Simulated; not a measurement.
# ZnSe: how well frozen cores do

Aim: solve ZnSe at one geometry with full-potential LAPW, PAW with frozen cores and all-electron PAW on datasets made for the crystal, and see where they agree.

Program: an electronic-structure code. Level of theory: DFT PBE, scalar-relativistic. These are calculated values, not measurements.

**Measured values to compare with.**

From “Alloy Disordering Effects on the Thermal Conductivity and Energy Gap Temperature Dependence of Cd1−xZnxSe Ternary Crystals Grown by the Bridgman Method”, 2023, pmc:10253836, for a bulk crystal of ZnSe at 300 K: band gap 2.695 ± 0.003 eV (an exciton energy, a little under the gap).

The runs below are set against these values where they give the same quantity.

## (1) The starting structure

The structure is cubic, space group F-43m (No. 216). Conventional cell: a = 5.668 Å, b = 5.668 Å, c = 5.668 Å, α = 90.00°, β = 90.00°, γ = 90.00°. Zn (site symmetry -43m) has 4 Se at 2.45 Å as nearest neighbours. Around Se (site symmetry -43m) lie 4 Zn at 2.45 Å.

As a file:

```cif
data_structure
_symmetry_space_group_name_H-M 'P 1'
_symmetry_Int_Tables_number 1
_cell_length_a 4.0076
_cell_length_b 4.0076
_cell_length_c 4.0076
_cell_angle_alpha 60.000
_cell_angle_beta 60.000
_cell_angle_gamma 60.000
_cell_volume 45.51
loop_
_atom_site_label
_atom_site_type_symbol
_atom_site_fract_x
_atom_site_fract_y
_atom_site_fract_z
_atom_site_occupancy
Zn1 Zn 0.00000 0.00000 0.00000 1
Se1 Se 0.75000 0.75000 0.75000 1
```

The structure is an experimental refinement, used without relaxation.

Atoms are numbered in the order of the input: Zn1, Se2.

## (2) Full-potential LAPW

File input.yaml:

```yaml
crystal:
  lattice:
    - [0.0, 2.8338, 2.8338]
    - [2.8338, 0.0, 2.8338]
    - [2.8338, 2.8338, 0.0]
  atoms:
    - { symbol: Zn, position: [0.0, 0.0, 0.0] }
    - { symbol: Se, position: [0.75, 0.75, 0.75] }
kpoints:
  mp_grid: { grid: [8, 8, 8] }
  band_path:
    path:
      - [0.0, 0.0, 0.0]
      - [-0.5, -0.5, 0.0]
      - [-0.375, -0.375, 0.25]
      - [-0.375, 0.0, 0.375]
      - [0.0, 0.0, 0.0]
      - [0.0, 0.0, 0.5]
      - [-0.5, -0.25, 0.25]
      - [-0.5, -0.5, 0.0]
    npoints: 8
scf:
  occupations: { method: fermi_dirac, width: 0.03 }
hamiltonian:
  xc: pbe
  pseudopotentials: { kind: all_electron, lapw: { basis_error: 0.001 } }
output:
  forces: true
  stress: true
  eigenvalues: true
  populations: true
  dos: { projected: true, de: 0.2, e_range: [-14, 8] }
```

Run with:

```
$ dft run input.yaml --threads 1 --pin off --max-ram 2048MiB --backend cpu --events-out ev --progress --plain --runs-dir out
```

Log, shortened:

```text
Zn: projections on atomic orbitals take those of the free atom 1s2 2s2 2p6 3s2 3p6 3d10 4s2, of charge +0.00 (hamiltonian.pseudopotentials.projection_atoms)
Se: projections on atomic orbitals take those of the free atom 1s2 2s2 2p6 3s2 3p6 3d10 4s2 4p4, of charge +0.00 (hamiltonian.pseudopotentials.projection_atoms)
LAPW: plane waves up to 9.032 Å⁻¹, error target 1.0e-3 eV per atom; small_component_spin mean_spin; Zn in spheres of 1.247 Å, 20 of its electrons in bands, Dirac shells []; Se in spheres of 1.207 Å, 24 of its electrons in bands, Dirac shells []
[...]
Pseudopotentials: kind: all_electron
Pseudopotential: Zn, LAPW, valence charge 20, Koelling and Harmon's equation, gaussian nucleus
Pseudopotential: Se, LAPW, valence charge 24, Koelling and Harmon's equation, gaussian nucleus
Functional definition: PBE
[...]
Crystal: 2 atoms, lattice volume = 45.513 Å³
Basis set: ecut = 310.7773714624103 eV, 537 PW (Γ), exchange–correlation at level 2
Bands: 27, of which v1, the nominal top of the filled ones, is band 22 counted from 1 (21 counted from 0)
Symmetry: 24 space group operations
Space group: F-43m (ITA 216), of the structure as read, at distance tolerance 3.6e-5 Å
k-points: 29 of 512 (time reversal used)
[...]
SCF iter   1: F=—  HF=-115000.392669 eV  |F-HF|=—  |Δ(HF+E_count)|=         —  Δρ=3.07e-2  dr2=7.14e-1  ethr=1.62e-3  ⟨swp⟩=2.0  Hψ=4933  notcnv=0
[...]
the basis was enlarged: its passes take 30.6 KiB over the memory plan, 1 of 1 planned eigensolver slots
[...]
SCF iter   7: F=-115000.103031 eV  HF=-115000.103031 eV  |F-HF|=5.26e-8  |Δ(HF+E_count)|=   6.26e-6  Δρ=1.16e-5  dr2=5.80e-8  ethr=6.14e-9  ⟨swp⟩=3.0  Hψ=2358  notcnv=0
[...]
NSCF: frozen V_eff on 57 k-points
SCF converged after 7 iterations
Free energy (F): -115000.103031 eV
[...]
E sigma→0 (E₀):  -115000.103031 eV
Fermi energy:    8.705087 eV
[...]
--- Forces (eV/Å), atoms counted from 1 ---
  atom   1  Zn     0.00000000    -0.00000000    -0.00000000
  atom   2  Se    -0.00000000     0.00000000     0.00000000
[...]
--- Stress (GPa, compression-positive) ---
        2.124110       0.000000      -0.000000
        0.000000       2.124110       0.000000
       -0.000000       0.000000       2.124110
  P = ⅓ Tr σ = 2.1241 GPa (21.241 kbar)
--- Band table (eV; the first three rows and the last of 29) ---
  k-point 0: bands = ["-199.1286", "-138.5953", "-138.5953", "-138.5953", "-117.1573", "-71.3257", "-71.3257", "-71.3257", "-38.8128", "-38.8128", "-38.8128", "-38.8086", "-38.8086", "-5.2173", "1.5043", "1.5043", "1.5043", "1.8747", "1.8747", "8.0429", "8.0429", "8.0429", "9.3332", [...]
--- Löwdin populations: 2 sites ---
  site symbol       q [e]
     0     Zn     28.7767
     1     Se     35.0121
  spilling = 0.003300 (of n_electrons = 64.000000)
```

Run time: 39 s. Hardware: 1 thread, shared host.

This run gives: pressure 2.12 GPa; gap 1.29 eV, direct at Γ.

At the corners of the path (eV, zero at the valence-band top):

```tsv
point	band 19	band 20	band 21	band 22	band 23	band 24	band 25
Γ	-6.17	0.00	0.00	0.00	1.29	5.81	5.81
X	-5.99	-4.75	-2.18	-2.18	2.99	3.47	10.73
U	-5.90	-4.71	-3.08	-1.79	3.59	5.60	9.05
K	-5.90	-4.71	-3.08	-1.79	3.59	5.60	9.05
Γ	-6.17	0.00	0.00	0.00	1.29	5.81	5.81
L	-6.01	-5.22	-0.87	-0.87	2.55	6.39	6.39
W	-5.87	-4.68	-2.76	-2.66	5.48	5.56	6.97
X	-5.99	-4.75	-2.18	-2.18	2.99	3.47	10.73
```

States per cell in windows of 1 eV (zero at the valence-band top; grid of 0.20 eV, so sharp peaks spill over the borders):

```tsv
from	to	total	Zn 3d	Se 4p	Zn 4s
-10	-9	0.00	0.00	0.00	0.00
-9	-8	0.00	0.00	0.00	0.00
-8	-7	0.00	0.00	0.00	0.00
-7	-6	9.17	8.71	0.38	0.06
-6	-5	0.84	0.78	0.02	0.01
-5	-4	1.39	0.13	0.81	0.38
-4	-3	0.39	0.05	0.22	0.07
-3	-2	1.45	0.09	1.23	0.05
-2	-1	1.92	0.11	1.69	0.03
-1	0	0.84	0.05	0.75	0.00
0	1	0.00	0.00	0.00	0.00
1	2	0.00	0.00	0.00	0.00
2	3	0.11	0.00	0.02	0.06
3	4	1.15	0.00	0.23	0.41
4	5	1.16	0.00	0.23	0.34
5	6	1.26	0.00	0.13	0.16
```

## (3) PAW with frozen cores

input.yaml, as its differences from that of step 2:

```diff
@@ -25,3 +25,3 @@
   xc: pbe
-  pseudopotentials: { kind: all_electron, lapw: { basis_error: 0.001 } }
+  pseudopotentials: { kind: paw }
 output:
@@ -30,3 +30,5 @@
   eigenvalues: true
+  efg: { contact_densities: true }
   populations: true
+  bader: true
   dos: { projected: true, de: 0.2, e_range: [-14, 8] }
```

Run with:

```
$ dft run input.yaml --threads 1 --pin off --max-ram 2048MiB --backend cpu --events-out ev --progress --plain --runs-dir out
```

Log:

```text
Engine: dft
Pseudopotentials: kind: paw
Pseudopotential: Zn, paw, valence charge 12, recommended cutoff 420 eV (normal)
Pseudopotential: Se, paw, valence charge 16, recommended cutoff 420 eV (normal)
[... 1 set-up line as earlier in the session ...]
  parameter kappa = 0.804
  parameter beta = 0.06672455060314922
  exchange = pbe_x(kappa = kappa, mu = beta*pi^2/3)
  correlation = pbe_c(beta = beta)
Crystal: 2 atoms, lattice volume = 45.513 Å³
Basis set: ecut = 420 eV, 893 PW (Γ), exchange–correlation on 54×54×54 points (8 copies of the dense FFT grid, shifted against one another)
Bands: 18, of which v1, the nominal top of the filled ones, is band 14 counted from 1 (13 counted from 0)
[... 2 set-up lines as earlier in the session ...]
k-points: 29 of 512 (time reversal used)
Non-local potential: Zn, projectors of the file, l = 0: 2, l = 1: 2, l = 2: 3, l = 3: 1
Non-local potential: Se, projectors of the file, l = 0: 2, l = 1: 2, l = 2: 3, l = 3: 1
PAW form: soft (Blöchl's): semilocal exchange-correlation on the pseudo side does not see the compensation charge
PAW one-centre angular grid: Zn, 590 points (default); XC on 64 Gauss nodes
PAW one-centre angular grid: Se, 590 points (default); XC on 64 Gauss nodes
Initial density: superposition of atomic densities (neutral atoms: chi_scale 0, normalization atom), corrected by the library's trained network
Initial wavefunctions: pseudopotential atomic-orbital guess
Functional: x = pbe(κ = 0.804, μ = 0.2195149727645171), c = pbe(β = 0.06672455060314922)
SCF iter   1: F=—  HF=-8789.526411 eV  |F-HF|=—  |Δ(HF+E_count)|=         —  Δρ=7.91e-4  dr2=4.17e-4  ethr=1.77e-3  ⟨swp⟩=6.0  Hψ=2658  notcnv=0
preconditioner: auto → none  [insulator: Δε(μ)=1.281 eV  Ē_g=11.918 eV  σ=0.030 eV  W_gap=1.00  n_scr=14 (ndim 8)  ℏωp=23.4 eV  f_vac=0.121  D(μ)=0.00/eV (n_scr^D=0)  ε∞_Penn≈4.8]
SCF iter   2: F=—  HF=-8789.526241 eV  |F-HF|=—  |Δ(HF+E_count)|=   1.71e-4  Δρ=3.62e-4  dr2=3.22e-5  ethr=1.49e-6  ⟨swp⟩=2.1  Hψ=1169  notcnv=0
SCF iter   3: F=—  HF=-8789.526260 eV  |F-HF|=—  |Δ(HF+E_count)|=   1.89e-5  Δρ=1.72e-4  dr2=7.22e-6  ethr=1.15e-7  ⟨swp⟩=2.0  Hψ=832  notcnv=0
SCF iter   4: F=—  HF=-8789.526260 eV  |F-HF|=—  |Δ(HF+E_count)|=   7.74e-8  Δρ=7.74e-5  dr2=1.04e-6  ethr=2.58e-8  ⟨swp⟩=2.0  Hψ=754  notcnv=0
SCF iter   5: F=—  HF=-8789.526263 eV  |F-HF|=—  |Δ(HF+E_count)|=   3.61e-6  Δρ=1.78e-5  dr2=2.20e-7  ethr=3.72e-9  ⟨swp⟩=2.0  Hψ=928  notcnv=0
SCF iter   6: F=-8789.526263 eV  HF=-8789.526263 eV  |F-HF|=4.96e-9  |Δ(HF+E_count)|=   1.05e-8  Δρ=4.32e-6  dr2=7.58e-9  ethr=3.57e-10  ⟨swp⟩=5.7  Hψ=2448  notcnv=0
SCF 1 converged in 6 iterations: F = -8789.526263 eV  dr2 = 7.58e-9
NSCF: frozen V_eff on 57 k-points
SCF converged after 6 iterations
Free energy (F): -8789.526263 eV
Harris-Foulkes:  -8789.526263 eV  (|F-HF|=4.96e-9)
Internal energy: -8789.526263 eV  (E = F + TS)
E sigma→0 (E₀):  -8789.526263 eV
Fermi energy:    7.439582 eV
--- Per-component energies (eV) ---
  E_band       = -381.436523
  E_kinetic    = 250.143410
  E_local      = -4390.918405  (includes V_loc(G=0)·N_el)
  E_nonlocal   = 18.352631
  E_hartree    = 2034.686493
  E_xc         = -241.517736
  E_vxc        = -150.310797  (∫ρ·V_xc dr)
  E_paw        = -3739.328923  (= ΣΔE_a)
  E_vpaw       = -178.076082  (= ΣTr[D̂ρ^β])
  E_aug_tail   = -0.000889  (compensation charges beyond the density's cutoff)
  E_ewald      = -2720.942845
  E_smearing   = -0.000000  (= −TS)
  E_closure    = -0.000000  (closes the sum)
  Σ components = -8789.526263   (vs F -8789.526263, Δ=0.00e0)
--- Forces (eV/Å), atoms counted from 1 ---
  atom   1  Zn    -0.00000000     0.00000000     0.00000000
  atom   2  Se     0.00000000    -0.00000000     0.00000000
  max |Σ_I F_I| component: 1.48e-16 eV/Å
--- Stress (GPa, compression-positive) ---
        2.103984       0.000000      -0.000000
        0.000000       2.103984       0.000000
       -0.000000       0.000000       2.103984
  P = ⅓ Tr σ = 2.1040 GPa (21.040 kbar)
--- PAW observables at the nuclei: V_zz in 10²¹ V/m², potentials from the cell's mean, atoms counted from 1 ---
  atom   1  Zn V_zz =    +0.000000   η = 0.0000   by run symmetry: forbidden
            electrostatic potential = -3941.946126 V   contact ρ = 166606.771894 e/Å³
  atom   2  Se V_zz =    -0.000000   η = 0.0000   by run symmetry: forbidden
            electrostatic potential = -4709.563730 V   contact ρ = 262873.401475 e/Å³
--- Band table (eV; the first three rows and the last of 29) ---
  k-point 0: bands = ["-40.0717", "-40.0717", "-40.0717", "-40.0673", "-40.0673", "-6.4838", "0.2398", "0.2398", "0.2398", "0.6112", "0.6112", "6.7785", "6.7785", "6.7785", "8.0666", "12.5892", "12.5892", "12.5892"]
  k-point 1: bands = ["-40.0717", "-40.0717", "-40.0717", "-40.0673", "-40.0673", "-6.3832", "0.2468", "0.2557", "0.2557", "0.6098", "0.6098", "5.4625", "6.6266", "6.6266", "9.0520", "12.5288", "12.8428", "12.8428"]
  k-point 2: bands = ["-40.0717", "-40.0716", "-40.0716", "-40.0673", "-40.0673", "-6.1218", "0.2906", "0.2906", "0.3021", "0.6112", "0.6112", "3.7350", "6.3020", "6.3020", "9.5268", "13.2210", "13.2210", "13.3433"]
  k-point 28: bands = ["-40.0717", "-40.0716", "-40.0714", "-40.0673", "-40.0672", "-5.4219", "0.3574", "0.4476", "0.5782", "0.5812", "0.9106", "2.0961", "4.0184", "4.1172", "12.2611", "12.3314", "13.7486", "14.4919"]
--- Löwdin populations: 2 sites ---
  site symbol       q [e]
     0     Zn     10.7636
     1     Se     17.0397
  spilling = 0.007023 (of n_electrons = 28.000000)
--- Bader charges: 2 sites ---
  site symbol  charge [e]  shift [e]
     0     Zn      0.7430     0.0002
     1     Se     -0.7430     0.0002
  estimated error of the sums over rays = 3.0e-4 e
```

Run time: 39 s. Hardware: 1 thread, shared host.

Result: pressure 2.10 GPa; gap 1.29 eV, direct at Γ.

```tsv
atom	Bader charge (e)	basin volume (Å³)
Zn1	+0.74	15.31
Se2	-0.74	30.20
```

## (4) All-electron PAW on datasets made for the crystal

input.yaml, as its differences from that of step 3:

```diff
@@ -25,3 +25,3 @@
   xc: pbe
-  pseudopotentials: { kind: paw }
+  pseudopotentials: { kind: all_electron, datasets: crystal }
 output:
@@ -31,4 +31 @@
   efg: { contact_densities: true }
-  populations: true
-  bader: true
-  dos: { projected: true, de: 0.2, e_range: [-14, 8] }
```

Run with:

```
$ dft run input.yaml --threads 1 --pin off --max-ram 2048MiB --backend cpu --events-out ev --progress --plain --runs-dir out
```

Log, shortened:

```text
[...]
[... 1 set-up line as earlier in the session ...]
Pseudopotential: Zn, paw, valence charge 12, recommended cutoff 220 eV (normal), Koelling and Harmon's equation, gaussian nucleus
Pseudopotential: Se, paw, valence charge 16, recommended cutoff 220 eV (normal), Koelling and Harmon's equation, gaussian nucleus
[... 1 set-up line as earlier in the session ...]
[...]
Crystal: 2 atoms, lattice volume = 45.513 Å³
Basis set: ecut = 220 eV, 331 PW (Γ), exchange–correlation on 48×48×48 points (8 copies of the dense FFT grid, shifted against one another)
Bands: 13, of which v1, the nominal top of the filled ones, is band 9 counted from 1 (8 counted from 0)
[... 2 set-up lines as earlier in the session ...]
k-points: 29 of 512 (time reversal used)
[...]
  atom   1  Zn    -0.00000000    -0.00000000    -0.00000000
  atom   2  Se     0.00000000    -0.00000000    -0.00000000
[...]
--- Stress (GPa, compression-positive) ---
        2.119922       0.000000      -0.000000
        0.000000       2.119922       0.000000
       -0.000000       0.000000       2.119922
  P = ⅓ Tr σ = 2.1199 GPa (21.199 kbar)
  It holds what live shells' own plane waves past their cutoff add
--- PAW observables at the nuclei: V_zz in 10²¹ V/m², potentials from the cell's mean, atoms counted from 1 ---
  atom   1  Zn V_zz =    -0.000000   η = 0.0000   by run symmetry: forbidden
            electrostatic potential = -3941.881760 V   contact ρ = 166678.129495 e/Å³
  atom   2  Se V_zz =    -0.000000   η = 0.0000   by run symmetry: forbidden
            electrostatic potential = -4709.522833 V   contact ρ = 262943.857538 e/Å³
--- Band table (eV; the first three rows and the last of 29) ---
  k-point 0: bands = ["-5.2172", "1.5049", "1.5049", "1.5049", "1.8753", "1.8753", "8.0429", "8.0429", "8.0429", "9.3336", "13.8551"]
[...]
```

Wall time 27 s (1 thread, shared host).

This run gives: pressure 2.12 GPa; gap 1.29 eV, direct at Γ.

```tsv
atom	contact density (e/Å³)
Zn1	166678.1
Se2	262943.9
```

## (5) Comparison

Highest filled and lowest empty level at the labelled points (eV from each run's valence-band top):

```tsv
point	LAPW top	LAPW bottom	PAW top	PAW bottom	crystal datasets top	crystal datasets bottom
Γ	0.00	1.29	0.00	1.29	0.00	1.29
X	-2.18	2.99	-2.18	2.99	-2.18	2.99
U	-1.79	3.59	-1.79	3.59	-1.79	3.59
K	-1.79	3.59	-1.79	3.59	-1.79	3.59
Γ	0.00	1.29	0.00	1.29	0.00	1.29
L	-0.87	2.55	-0.87	2.55	-0.87	2.55
W	-2.66	5.48	-2.66	5.48	-2.66	5.48
X	-2.18	2.99	-2.18	2.99	-2.18	2.99
```

| method | pressure (GPa) | gap (eV) | SCF cycles, all passes |
| --- | --- | --- | --- |
| LAPW | 2.12 | 1.29 | 7 |
| PAW | 2.10 | 1.29 | 6 |
| crystal datasets | 2.12 | 1.29 | 9 |

## (6) Results

| quantity | value |
| --- | --- |
| pressure | LAPW 2.12, PAW 2.10, crystal datasets 2.12 GPa |
| gap (LAPW) | 1.29 eV, direct at Γ |
| Bader charges (PAW) | Zn1 +0.74, Se2 -0.74 e |

What this shows: The pressure of 2.1 GPa pushes the cell to expand, with the atoms held in place. The gap is 1.29 eV, direct at Γ. It is the Kohn-Sham gap of a semilocal functional, which mostly lies below the gap found in experiment. Measured gap of ZnSe: 2.695 eV (an exciton energy, a little under the gap; 300 K; “Alloy Disordering Effects on the Thermal Conductivity and Energy Gap Temperature Dependence of Cd1−xZnxSe Ternary Crystals Grown by the Bridgman Method”, 2023, pmc:10253836). This calculation gives 1.29 eV (-52.1 %). So large a miss can be the level of theory's own, or it may mean another phase, state or a wrong row. Semilocal functionals fall short of gaps. The calculation has no temperature and no excitons, and leaves out spin-orbit coupling. Se 4p states make 93 % of the projected weight in the top eV of the valence band. The projection holds only the free atom's occupied shells (Zn 4s, Zn 3d, Se 4s, Se 4p in this range). PAW lies -0.02 GPa from LAPW in pressure and less than 0.01 eV in the gap.
